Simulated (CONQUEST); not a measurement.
## K2Se under changes of volume

One of the cells (37.690 Å³/atom); the others are scaled copies at fixed shape and fractional positions:

```
Se K
1.0
     5.42775    0.00000    0.00000
     0.00000    5.42775    0.00000
     0.00000    0.00000    7.67600
Se K
2 4
Direct
  0.00000 0.00000 0.00000
  0.50000 0.50000 0.50000
  0.00000 0.50000 0.25000
  0.50000 0.00000 0.75000
  0.00000 0.50000 0.75000
  0.50000 0.00000 0.25000
```

| Quantity | Value |
| --- | --- |
| Program | CONQUEST 1.3 |
| Functional | PBE |
| Potentials or basis | PseudoDojo NC PBE, SZ, grid of 60 × 60 × 72 points |
| k mesh | 5 × 5 × 4 |
| Occupations | fermi-dirac, width 0.05 eV |
| Spin | no spin polarisation |

```tsv
volume (Å³/atom)	energy over the lowest point (meV/atom)	pressure (GPa)	gap on the mesh (eV)
35.428	36.94	2.9	1.37
36.182	24.55	2.3	1.30
36.936	?	?	?
37.690	8.14	1.2	1.17
38.444	3.42	0.8	1.11
39.197	0.65	0.4	1.06
39.951	0.00	-0.1	1.00
```

What does the run at 36.936 Å³/atom give?

Energy over the lowest point 14.93 meV/atom; pressure 1.8 GPa; gap on the mesh 1.24 eV.

Worked out: A Birch-Murnaghan fit of order 3 (a polynomial in V^(-2/3)) to the other rows has its minimum at 39.91 Å³/atom with B0 = V·E''(V) = 19.1 GPa and B' = 4.3. It gives 15.08 meV/atom at 36.936 Å³/atom, against the run's 14.93, and -dE/dV = 1.7 GPa, against 1.8. A straight line through the other rows of the gap, of slope -3.07 eV per unit of ln V, gives 1.24 eV, against the run's 1.24.

Energies are extrapolated to zero smearing.

Caveats: the atomic basis is small; an odd mesh through Γ misses points on the zone boundary, where band edges often lie; the basis of atomic orbitals isn't converged, which shifts pressures, moduli and gaps. Spin-orbit coupling on Se is left out.

Run times: 7 timed runs behind this (PBE equation of state) took 27 to 32 s of wall time each (median 30 s), on one thread of Intel Xeon 6975P-C (Granite Rapids). Launch command: `OMP_NUM_THREADS=1 Conquest`. The hosts were shared with other jobs, which can slow a run.
